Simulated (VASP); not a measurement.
Set up this calculation in VASP 6.6.1, as the native input.

```
Task                   : single point
Functional             : PBE
Potentials or basis    : VASP PAW PBE potentials, release 64 (Mg, H, O)
Cutoff                 : 520 eV
k mesh                 : 12 × 12 × 6
Occupations            : gaussian, width 0.02 eV
Spin                   : no spin polarisation
Dipole correction      : no
Further INCAR settings : ALGO = Fast; EDIFF = 1e-06; NBANDS = 16
```

The structure of MgH2O2 lies in POSCAR:

```
MgH2O2
1.0
    3.1905933265      0.0000000000      0.0000000000
   -1.5952966633      2.7631348739      0.0000000000
    0.0000000000      0.0000000000      4.8268736032
Mg H O
1 2 2
Direct
    0.0000000000      0.0000000000      0.0000000000
    0.6666666667      0.3333333333      0.5838266529
    0.3333333333      0.6666666667      0.4161733471
    0.6666666667      0.3333333333      0.7844441094
    0.3333333333      0.6666666667      0.2155558906
```

The cell is a database's computed one.

The input as run:

INCAR

```
SYSTEM = MgH2O2
PREC = Accurate
ENCUT = 520
EDIFF = 1E-6
ISMEAR = 0
SIGMA = 0.02
LREAL = .False.
LASPH = .True.
NELM = 100
ALGO = Fast
ISIF = 2
LWAVE = .False.
LCHARG = .False.
GGA = PE
NBANDS = 16
```

KPOINTS

```
regular mesh
0
Gamma
  12 12 6
  0 0 0
```

Potentials or basis: VASP PAW PBE potentials, release 64 (Mg, H, O).

Launch:

```console
$ cat potpaw_PBE.64/Mg/POTCAR potpaw_PBE.64/H/POTCAR potpaw_PBE.64/O/POTCAR > POTCAR
$ mpirun -np 1 vasp_std > vasp.out
```

Results of the run:

* Pressure: -0.3 GPa
* Largest force: 0.132 eV/Å
* Band gap on the k mesh: 4.13 eV, direct

It took 27 s on 1 thread of Intel(R) Xeon(R) Platinum 8488C (Sapphire Rapids), with other jobs on the host, peak memory 0.19 GiB.
